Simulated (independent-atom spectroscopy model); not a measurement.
**Ion backscattering of ZrSiTe**

Material: ZrSiTe, density 6.309 g/cm³ (from a cell in the Crystallography Open Database). Calculated for a thin film: kinematic factor at the mean atomic weight, Rutherford cross section in the laboratory frame with L'Ecuyer screening, area = atoms × cross section. Energy loss, isotope splitting and nuclear resonances are left out, resolution is ideal, and atoms about as light as the ion give no peak.

Input settings:

```yaml
task: "rbs"
elements: ["Zr", "Si", "Te"]
counts: [1, 1, 1]
density: 6.309   # g/cm^3
ion: "H"
ion_energy: 0.2   # MeV
scattering_angle: 170   # deg
```

Conditions: 0.2 MeV ¹H ions, scattering angle 170°.

```tsv
energy (keV)	assignment	relative intensity	kinematic factor	cross section (b/sr)
173.4	Si	7.5	0.8672	6.38
191.4	Zr	60.0	0.9571	50.8
193.8	Te	100.0	0.9691	84.7
```
